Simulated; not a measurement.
Crystal: MnAu2.

```
Au Mn
1.0
    -1.68150    1.68150    4.29600
     1.68150   -1.68150    4.29600
     1.68150    1.68150   -4.29600
Au Mn
2 1
Cartesian
  0.0000 0.0000 5.5848
  0.0000 0.0000 3.0072
  0.0000 0.0000 0.0000
```

Base run:

```yaml
Program: an electronic-structure code
Functional: r2SCAN
Potentials_or_basis: all-electron LAPW, scalar-relativistic
Cutoff: 299 eV (chosen from the basis error)
Basis_error_allowed: 0.002 eV/atom
k_mesh: 11 × 11 × 11
Occupations: fermi-dirac, width 0.05 eV
Spin: collinear spin, ferromagnetic start
Starting_moments: "[0.0, 0.0, 4.0] μB"
```

Its results: pressure 7.8 GPa; net moment 4.17 μB per cell; site moments Au +0.05; Mn +4.12 μB; largest force 2.064 eV/Å.

Task: The run is repeated on the same cell with these changes: functional from r2SCAN to LDA. What comes out?

Result: Pressure -4.2 GPa; net moment 3.95 μB per cell; site moments Au +0.07; Mn +3.76 μB; largest force 1.843 eV/Å.

Caveats: forces of over 1 eV/Å show positions far from the minimum, so gaps and moduli don't describe the material at rest.

Wall time of the runs with 3 atoms in the input: LDA band structure, 96 s; r2SCAN band structure, 1.9 min. They ran on 4 threads of Arm Neoverse V1. Each time covers all that its run computed. The hosts were shared, so the times are rough. The program was a development build.
